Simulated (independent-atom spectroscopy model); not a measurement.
TlSe: microprobe k-ratios

Material: TlSe, density 8.36 g/cm³ (from a cell in the Crystallography Open Database). k-ratios are calculated against notional pure-element standards by Monte Carlo with 8000 tracks; absorption is included, secondary fluorescence is not, and H to Be give no line.

Beam 25 keV at normal incidence, take-off angle 40°.

```
 line  mass share (%)  k-ratio  k / mass fraction  escaping fraction  mean depth (nm)
Tl Mα            72.1    0.590               0.82               0.49              500
Se Lα            27.9    0.187               0.67               0.33              520
```

Run: 0.98 s of CPU time on 1 thread of Intel(R) Xeon(R) Processor @ 2.60GHz (shared host), peak memory 0.87 GiB. The time includes the standards where they had not yet been cached.
